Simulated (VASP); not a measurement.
# Si in VASP: one cell, several levels of theory

Aim: gap, levels, forces and stress of Si in the diamond structure at fixed geometry. Runs: PBE, r2SCAN. The results are then set beside those of the unnamed code for the same cell.

Code: VASP 6.6.1. PAW datasets, plane waves. Computed at 0 K without zero-point motion; spin polarisation is off.

**Measured values to compare with.**

Silicon, diamond-cubic phase (Si-I, Fd-3m): measured properties

Q: What are the lattice dimensions?
A: X-ray diffraction at room temperature on 99.999% pure silicon compressed in helium gives a zero-pressure volume of 20.021 ± 0.001 Å³ per atom from a Vinet fit [2]. A Birch–Murnaghan fit to the same data gives about 0.01 Å³ less [2], so the choice of equation outweighs the quoted error. EXAFS on a reference crystal gives a Si–Si distance of 2.355 ± 0.003 Å [8]. A static calculation omits zero-point expansion, which enlarges the volume by roughly 0.5%; thermal expansion up to room temperature adds much less.

Q: How stiff is the crystal?
A: Phonon imaging of an undoped [100] platelet at ambient conditions gives C₁₁ = 165.7, C₁₂ = 63.9 and C₄₄ = 79.5 GPa, from a fit that leaves out the undetected fast transverse mode [6]. At 7.75 GPa the constants are 196.9, 104 and 80 GPa [6]. The ambient set implies a bulk modulus near 98 GPa, the usual value. The Vinet fit gives 101.5 ± 0.3 GPa with a pressure derivative of 3.43 ± 0.05 [2]; this derivative is unusually low (about 4.2 is usual), and since the two parameters are correlated, they are best used together. For the third-order combination C₁₁₁ + 2C₁₁₂, phonon imaging gives −1860 GPa, beside −1854 and −1729 GPa quoted from earlier experiments [6].

Q: What is the band gap?
A: The indirect optical gap is 1.1230 ± 0.0023 eV at 293 K, measured by transmittance on a non-irradiated, high-resistivity phosphorus-doped crystal [1]. It is the intercept of a straight line fitted to the square root of the absorption coefficient between 1.2 and 1.3 eV [1], so it still contains phonon and exciton energies. Electron–phonon coupling places the gap below that of a static lattice: zero-point motion lowers it by roughly 0.06 eV, and warming to room temperature by roughly another 0.05 eV.

Q: What other spectroscopic values are there?
A: Second-derivative ellipsometry at room temperature places the E₁ and E₂ critical points at 3.4 and 4.3 eV; the silicon wafer lay under a suboxide layer, and the source assigns both features to the wafer [4]. The refractive index, derived from reflectance, is 3.476 ± 0.014 at 1543 nm and 3.441 ± 0.025 at 2140 nm [3]. At 2504 and 3011 nm it is 3.31 and 3.30, each ± 0.16 [3]; this apparent drop lies within the error and should not be read as dispersion. The Raman line of a silicon substrate beneath ReS₂ lies at 520.7 cm⁻¹ at room temperature [5]. In photoemission from clean p-type Si(100), the Si 2p level lies 98.90 ± 0.05 eV below the valence-band edge, which was found by linear extrapolation [7].

Q: Up to what pressure does this phase persist?
A: On compression in helium at room temperature, diffraction peaks of the β-tin and Imma phases appear at 13.1 GPa, alongside those of the diamond phase [2]. This is an onset on loading, and the equilibrium transition pressure may be lower.

Sources

[1] "Influence of radiation damage on the absorption of near-infrared light in silicon" (2019, arXiv:1905.03874)
[2] "Quasi-hydrostatic equation of state of silicon up to 1 megabar at ambient temperature" (2019, doi:10.1038/s41598-019-51931-1)
[3] "Tunable Optical Coherence Tomography in the Infrared Range Using Visible Photons" (2017, arXiv:1710.02343)
[4] "Investigation of physical and electrical properties of a suboxide layer at Si/Si-hexafluoride interface" (2024, doi:10.1038/s41598-024-63377-1)
[5] "Raman vibrational spectra of bulk to monolayer ReS2 with lower symmetry" (2015, arXiv:1502.02835)
[6] "Equation of State, Stability, Anisotropy and Nonlinear Elasticity of Diamond-Cubic (ZB) Silicon by Phonon Imaging at High Pressure" (2010, arXiv:1007.2730)
[7] "Effects of Annealing Ambient on the Characteristics of LaAlO3 Films Grown by Atomic Layer Deposition" (2017, doi:10.1186/s11671-017-1889-z)
[8] "High resolution scanning tunnelling microscopy and extended x-ray-absorption fine structure study of the (533) silicide structure on Cu(001)" (2013, arXiv:1308.2076)

The values used for the comparison:

“Enhanced near-infrared absorber: two-step fabricated structured black silicon and its device application”, 2018, pmc:6179974 reports, for a bulk crystal of Si at 300 K: band gap 1.12 eV (indirect).

The runs below are set against these values where they give the same quantity.

## Step 1: Starting point

The cell comes from an earlier relaxation with r2SCAN in another program.

Space group Fd-3m (No. 227), cubic; a = 5.444 Å in the conventional setting, 20.17 Å³ an atom. Around Si lie 4 Si at 2.36 Å.

As a file:

Space group Fd-3m:1 (No. 227). a = 5.444 Å, b = 5.444 Å, c = 5.444 Å, α = 90.00°, β = 90.00°, γ = 90.00°
```csv
atom,site,symmetry,x,y,z
Si,8b,-43m,0.0000,0.0000,0.5000
```

## Step 2: PBE at this geometry

File INCAR:

```
ENCUT = 520.000000
SIGMA = 0.020000
EDIFF = 1.00e-07
GGA = PE
PREC = Accurate
IBRION = -1
ISIF = 2
ISMEAR = -1
NBANDS = 11
NELM = 120
NSW = 0
LASPH = .TRUE.
LCHARG = .FALSE.
LWAVE = .FALSE.
LREAL = .FALSE.
```

File KPOINTS:

```
KPOINTS created by Atomic Simulation Environment
0
Gamma
8 8 8
0 0 0
```

File KPOINTS_OPT:

```
special points
7
Reciprocal
0.0000000000 0.0000000000 0.0000000000 1
0.5000000000 0.0000000000 0.5000000000 1
0.6250000000 0.2500000000 0.6250000000 1
0.3750000000 0.3750000000 0.7500000000 1
0.5000000000 0.5000000000 0.5000000000 1
0.5000000000 0.2500000000 0.7500000000 1
0.0000000000 0.4192710000 0.4192710000 1
```

File POSCAR:

```
Si
 1.0000000000000000
    -0.0000000000000000    2.7221188956873603    2.7221188956873603
     2.7221188956873603   -0.0000000000000000    2.7221188956873603
     2.7221188956873603    2.7221188956873603   -0.0000000000000000
 Si
   2
Cartesian
  0.0000000000000000 -0.0000000000000000 -0.0000000000000000
  1.3610594478436802  1.3610594478436802  1.3610594478436802
```

The run uses the recommended PBE PAW datasets (8 valence electrons a neutral cell).

On the command line:

```console
$ mpirun -np 1 vasp_std
```

Printed to the terminal (iteration lines stand in OSZICAR):

```text
POSCAR found type information on POSCAR Si
 POSCAR found :  1 types and       2 ions
 LDA part: xc-table for (Slater+PW92), standard interpolation
 POSCAR, INCAR and KPOINTS ok, starting setup
 FFT: planning ... GRIDC
 FFT: planning ... GRID_SOFT
 FFT: planning ... GRID
 WAVECAR not read
 entering main loop
 Start KPOINTS_OPT (optional k-point list driver)
k-point batch [1-7\7]
```

OSZICAR:

```text
N       E                     dE             d eps       ncg     rms          rms(c)
DAV:   1     0.612248849141E+01    0.61225E+01   -0.32798E+03   638   0.568E+02
DAV:   2    -0.104918960581E+02   -0.16614E+02   -0.16048E+02   886   0.834E+01
DAV:   3    -0.110166466766E+02   -0.52475E+00   -0.52293E+00   826   0.122E+01
DAV:   4    -0.110204620923E+02   -0.38154E-02   -0.38151E-02   770   0.126E+00
DAV:   5    -0.110204955422E+02   -0.33450E-04   -0.33449E-04   788   0.111E-01    0.484E+00
DAV:   6    -0.108984689235E+02    0.12203E+00   -0.69390E-02   719   0.108E+00    0.295E+00
DAV:   7    -0.108424703900E+02    0.55999E-01   -0.13423E-01   707   0.162E+00    0.178E-01
DAV:   8    -0.108437434428E+02   -0.12731E-02   -0.58926E-03   731   0.414E-01    0.802E-02
DAV:   9    -0.108439528864E+02   -0.20944E-03   -0.20185E-04   789   0.867E-02    0.590E-02
DAV:  10    -0.108439774892E+02   -0.24603E-04   -0.20957E-05   750   0.265E-02    0.535E-03
DAV:  11    -0.108439781290E+02   -0.63975E-06   -0.20988E-06   772   0.750E-03    0.318E-03
DAV:  12    -0.108439782585E+02   -0.12949E-06   -0.43811E-07   701   0.415E-03    0.202E-03
DAV:  13    -0.108439783060E+02   -0.47490E-07   -0.42456E-09   460   0.448E-04
   1 F= -.10843978E+02 E0= -.10843978E+02  d E =-.167758E-08
       N       E                     dE             ncg
DAV:   1     0.734561799879E+03   -0.14987E+04      154
DAV:   2     0.614358866414E+03   -0.12020E+03      205
DAV:   3     0.609423759200E+03   -0.49351E+01      208
DAV:   4     0.609401377398E+03   -0.22382E-01      198
DAV:   5     0.609401216723E+03   -0.16067E-03      202
DAV:   6     0.609401215325E+03   -0.13985E-05      211
DAV:   7     0.609401215317E+03   -0.77864E-08      207
```

The lines after F= are the extra pass for the points of KPOINTS_OPT, at fixed density; their E is not a total energy.

OUTCAR, selected sections:

```text
k-points           NKPTS =     29   k-points in BZ     NKDIM =     29   number of bands    NBANDS=     11

   NELECT =       8.0000    total number of electrons

   dimension x,y,z NGX =    30 NGY =   30 NGZ =   30
   dimension x,y,z NGXF=    60 NGYF=   60 NGZF=   60

  energy-cutoff  :      520.00
  volume of cell :       40.34
      direct lattice vectors                 reciprocal lattice vectors
     0.000000000  2.722118896  2.722118896    -0.183680441  0.183680441  0.183680441
     2.722118896  0.000000000  2.722118896     0.183680441 -0.183680441  0.183680441
     2.722118896  2.722118896  0.000000000     0.183680441  0.183680441 -0.183680441

 k-points in reciprocal lattice and weights: KPOINTS created by Atomic Simulation Env
   0.00000000  0.00000000  0.00000000       0.002
   0.12500000  0.00000000  0.00000000       0.016
   0.25000000  0.00000000  0.00000000       0.016
   0.37500000  0.00000000  0.00000000       0.016
   0.50000000  0.00000000  0.00000000       0.008
   0.12500000  0.12500000  0.00000000       0.012
   0.25000000  0.12500000  0.00000000       0.047
   0.37500000  0.12500000  0.00000000       0.047
[... 21 more k-points ...]

 E-fermi :   6.0589

 k-point     1 :       0.0000    0.0000    0.0000
  band No.  band energies     occupation
      1      -6.1544      2.00000
      2       5.7520      2.00000
      3       5.7520      2.00000
      4       5.7520      2.00000
      5       8.3141      0.00000
      6       8.3141      0.00000
      7       8.3141      0.00000
      8       9.0400      0.00000
      9      13.4675      0.00000
     10      13.4675      0.00000
     11      13.6826      0.00000

 k-point     2 :       0.1250    0.0000    0.0000
  band No.  band energies     occupation
      1      -5.9515      2.00000
      2       4.1576      2.00000
      3       5.4657      2.00000
      4       5.4657      2.00000
      5       8.2354      0.00000
      6       8.7351      0.00000
      7       8.7351      0.00000
      8      10.4024      0.00000
      9      12.9892      0.00000
     10      12.9892      0.00000
     11      14.4653      0.00000

 k-point     3 :       0.2500    0.0000    0.0000
  band No.  band energies     occupation
      1      -5.3599      2.00000
      2       1.8416      2.00000
      3       4.9983      2.00000
      4       4.9983      2.00000
      5       7.7581      0.00000
      6       9.2528      0.00000
      7       9.2528      0.00000
      8      12.6141      0.00000
      9      12.9440      0.00000
     10      12.9440      0.00000
     11      14.7245      0.00000

 k-point     4 :       0.3750    0.0000    0.0000
  band No.  band energies     occupation
      1      -4.4731      2.00000
      2      -0.1653      2.00000
      3       4.6731      2.00000
      4       4.6731      2.00000
      5       7.3941      0.00000
      6       9.2040      0.00000
      7       9.2040      0.00000
      8      13.6203      0.00000
      9      14.3183      0.00000
     10      14.3183      0.00000
     11      15.3799      0.00000

 k-point     5 :       0.5000    0.0000    0.0000
  band No.  band energies     occupation
      1      -3.8419      2.00000
      2      -1.1789      2.00000
      3       4.5617      2.00000
      4       4.5617      2.00000
      5       7.2660      0.00000
      6       9.0954      0.00000
      7       9.0954      0.00000
      8      13.4718      0.00000
      9      16.2813      0.00000
     10      16.2813      0.00000
     11      17.0465      0.00000

 k-point     6 :       0.1250    0.1250    0.0000
  band No.  band energies     occupation
      1      -5.8832      2.00000
      2       4.4132      2.00000
      3       4.9532      2.00000
      4       4.9532      2.00000
      5       7.7661      0.00000
      6       9.4449      0.00000
      7       9.4449      0.00000
      8      10.0908      0.00000
      9      12.2501      0.00000
     10      13.7686      0.00000
     11      14.7638      0.00000

 k-point     7 :       0.2500    0.1250    0.0000
  band No.  band energies     occupation
      1      -5.4176      2.00000
      2       2.5365      2.00000
      3       4.4452      2.00000
      4       4.5168      2.00000
      5       7.8998      0.00000
      6       9.4328      0.00000
      7      10.2059      0.00000
      8      10.4986      0.00000
      9      13.2069      0.00000
     10      13.9333      0.00000
     11      15.7486      0.00000

 k-point     8 :       0.3750    0.1250    0.0000
  band No.  band energies     occupation
      1      -4.6085      2.00000
      2       0.4901      2.00000
      3       3.9285      2.00000
      4       4.1784      2.00000
      5       7.9937      0.00000
      6       9.3773      0.00000
      7      10.2083      0.00000
      8      11.2094      0.00000
      9      15.0539      0.00000
     10      15.0815      0.00000
     11      15.6493      0.00000

 k-point     9 :       0.5000    0.1250    0.0000
  band No.  band energies     occupation
      1      -3.7551      2.00000
      2      -0.9614      2.00000
      3       3.4861      2.00000
      4       4.2020      2.00000
      5       7.9365      0.00000
      6       9.2577      0.00000
      7       9.8500      0.00000
      8      13.0993      0.00000
      9      14.7300      0.00000
     10      16.2106      0.00000
     11      17.2563      0.00000

 k-point    10 :      -0.3750    0.1250    0.0000
  band No.  band energies     occupation
      1      -3.9970      2.00000
      2      -0.5941      2.00000
      3       3.3067      2.00000
      4       4.4958      2.00000
      5       8.0971      0.00000
      6       9.3698      0.00000
      7       9.6191      0.00000
      8      13.6384      0.00000
      9      13.8343      0.00000
     10      14.9371      0.00000
     11      16.9014      0.00000

 k-point    11 :      -0.2500    0.1250    0.0000
  band No.  band energies     occupation
      1      -4.9125      2.00000
      2       1.1446      2.00000
      3       3.4587      2.00000
      4       4.9834      2.00000
      5       8.4505      0.00000
      6       9.4244      0.00000
      7       9.6011      0.00000
      8      12.0212      0.00000
      9      12.2255      0.00000
     10      15.5647      0.00000
     11      15.7854      0.00000

[... the tables of k-points 12 to 29 left out ...]

  Total        0.3104152      0.3104152      0.3104152     -0.0000000      0.0000000      0.0000000
  in kB       12.3282753     12.3282753     12.3282753     -0.0000000      0.0000000      0.0000000
  external PRESSURE =      12.3282753 kB  Pullay stress =       0.0000000 kB

 POSITION                                       TOTAL-FORCE (eV/Angst)
 -----------------------------------------------------------------------------------
      0.00000      0.00000      0.00000         0.000000      0.000000      0.000000
      1.36106      1.36106      1.36106        -0.000000     -0.000000     -0.000000
 -----------------------------------------------------------------------------------
    total drift:                               -0.000000     -0.000000     -0.000000

  FREE ENERGIE OF THE ION-ELECTRON SYSTEM (eV)
  ---------------------------------------------------
  free  energy   TOTEN  =       -10.8439783060 eV

  energy  without entropy=      -10.8439783043  energy(sigma->0) =      -10.84397831
```

Hardware: 1 MPI rank of Intel Xeon Platinum 8488C, shared host.

The levels at the points of KPOINTS_OPT are read from vasprun.xml.

Levels at the named points, in eV from the top of band v (v: the last filled band by count, c: the next):

| point | v−1 | v | c | c+1 |
| --- | --- | --- | --- | --- |
| Γ | 0.00 | 0.00 | 2.56 | 2.56 |
| X | -2.83 | -2.83 | 0.73 | 0.73 |
| U | -4.26 | -2.41 | 1.22 | 4.12 |
| K | -4.26 | -2.41 | 1.22 | 4.12 |
| L | -1.19 | -1.19 | 1.51 | 3.34 |
| W | -3.82 | -3.82 | 4.27 | 4.27 |

PBE gives an indirect gap of 0.59 eV, from Γ to (0.00, 0.42, 0.42); the least direct gap is 2.56 eV. Pressure: 1.23 GPa; the forces vanish within 0.01 eV/Å.

(Continued in part 2 of 2.)
